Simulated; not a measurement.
# LiBr: the effect of functional

LiBr:

```xyz
2
Lattice="0.0000 2.7322 2.7322 2.7322 0.0000 2.7322 2.7322 2.7322 0.0000" Properties=species:S:1:pos:R:3 pbc="T T T"
Br    2.7322    2.7322    2.7322
Li    0.0000    0.0000    0.0000
```

The cell isn't the ideal one: volume scaled by 0.98.

Alike in all runs:

- Program: an electronic-structure code
- Task: single point
- Potentials or basis: all-electron LAPW, scalar-relativistic
- Cutoff: 144 eV (chosen from the basis error)
- Basis error allowed: 0.001 eV/atom
- k mesh: 8 × 8 × 8
- Occupations: fermi-dirac, width 0.05 eV
- Spin: no spin polarisation

| functional | gap on the mesh (eV) | pressure (GPa) |
| --- | --- | --- |
| LDA | ? | ? |
| PBEsol | 4.85 | -0.8 |
| r2SCAN | 5.92 | 0.2 |

Task: What does the run with functional LDA give?

Result: gap on the mesh 4.73 eV; pressure -2.4 GPa.

Runs at the PBE level aren't shown here.

Timing: 3 timed runs behind this (inputs of 2 atoms) took 2 to 3 s of wall time each, on one thread of Intel Xeon Platinum 8488C (Sapphire Rapids). The hosts were shared, and the program was a development build.
